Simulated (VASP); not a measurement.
Wanted: the native input for a VASP 6.6.1 run.

```yaml
Task: single point
Functional: PBE
Potentials_or_basis: VASP PAW PBE potentials, release 64 (Sn_d, Ir)
Cutoff: 520 eV
k_mesh: 6 × 6 × 6
Occupations: fermi-dirac, width 0.15 eV
Spin: no spin polarisation
Dipole_correction: no
Further_INCAR_settings: ALGO = Normal; EDIFF = 1e-06; NBANDS = 26
```

The structure of Sn2Ir lies in POSCAR:

```
Sn2Ir
1.0
    0.0000000000      3.2427239585      3.0265423613
    3.2427239585      0.0000000000      3.0265423613
    3.2427239585      3.2427239585      0.0000000000
Sn Ir
2 1
Direct
    0.2500000000      0.2500000000      0.2500000000
    0.7500000000      0.7500000000      0.7500000000
    0.0000000000      0.0000000000      0.0000000000
```

The input as run:

INCAR

```
SYSTEM = Sn2Ir
PREC = Accurate ; ENCUT = 520
EDIFF = 1E-6 ; ISMEAR = -1
SIGMA = 0.15 ; LREAL = .False.
LASPH = .True. ; NELM = 100
ALGO = Normal ; ISIF = 2
LWAVE = .False. ; LCHARG = .True.
GGA = PE ; LELF = .True.
LVHAR = .True. ; NBANDS = 26
```

KPOINTS

```
Automatic mesh
0
Gamma
  6 6 6
  0 0 0
```

Potentials or basis: VASP PAW PBE potentials, release 64 (Sn_d, Ir).

Command:

```console
$ cat potpaw_PBE.64/Sn_d/POTCAR potpaw_PBE.64/Ir/POTCAR > POTCAR
$ mpirun -np 1 vasp_std > vasp.out
```

Results of the run:

```yaml
Pressure: 5.8 GPa
Band_gap_on_the_k_mesh: none (metal or under the smearing width)
```

It took 33 s on 1 thread of Intel(R) Xeon(R) Platinum 8488C (Sapphire Rapids), on a shared host, peak memory 0.22 GiB.
